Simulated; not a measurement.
Runs of the program on Li2S. Symmetry: Fm-3m, No. 225, cubic system. The conventional cell has a = 5.689 Å, b = 5.689 Å, c = 5.689 Å, α = 90.00°, β = 90.00°, γ = 90.00°. Around S (site symmetry m-3m) lie 8 Li at 2.46 Å. Around Li (site symmetry -43m) lie 4 S at 2.46 Å.

```tsv
task	level	potentials or basis	cutoff (eV)	basis error allowed	gap on the mesh (eV)	pressure (GPa)	V0 of scaled cells (Å³/atom)	B0 (GPa)
equation of state	PBEsol	all-electron LAPW, scalar-relativistic	-	0.001 eV/atom	-	-	15.06	(d)
band structure	PBEsol	all-electron PAW datasets made for the crystal	200	-	3.22	-0.8	-	-
single point	PBE	all-electron LAPW, scalar-relativistic	167	0.001 eV/atom	3.39	0.4	-	-
band structure	LDA	all-electron LAPW, scalar-relativistic	152	0.002 eV/atom	3.17	-2.6	-	-
single point	PBEsol	all-electron LAPW, scalar-relativistic	167	0.001 eV/atom	3.22	-0.8	-	-
equation of state	r2SCAN	all-electron LAPW, scalar-relativistic	-	0.002 eV/atom	-	-	15.36	43
band structure	PBEsol	all-electron LAPW, scalar-relativistic	152	0.002 eV/atom	3.22	-0.8	-	-
band structure	PBEsol	all-electron LAPW, non-relativistic	152	0.002 eV/atom	(b)	-0.7	-	-
band structure	r2SCAN	all-electron LAPW, scalar-relativistic	152	0.002 eV/atom	(a)	0.0	-	-
equation of state	PBE	all-electron LAPW, scalar-relativistic	-	0.001 eV/atom	-	-	(c)	41
equation of state	PBEsol	all-electron LAPW, scalar-relativistic	-	0.002 eV/atom	-	-	15.06	43
```

Alike in all rows: no spin polarisation; cell as given; k mesh 8 × 8 × 8; smearing fermi-dirac 0.05 eV.

Q: Estimate the missing entries.

A: (a) 3.88; (b) 3.24; (c) 15.48; (d) 42.

A k mesh can miss the band edges.

Not every run made on this cell is shown here.

Timing: 11 timed runs behind this (inputs of 3 atoms) took 1.8 to 13 s of wall time each (median 2.7 s), on 2 threads of various AMD EPYC, Arm Neoverse and Intel Xeon processors. Among them: PBEsol band structure (3 runs), 1.8 to 2.7 s each; LDA band structure, 2.2 s; r2SCAN band structure, 2.6 s; PBEsol single point, 2.9 s; r2SCAN equation of state, 11 s; PBE equation of state, 13 s. This isn't a like-for-like benchmark. The hosts were shared, so the times are rough. The program was a development build.
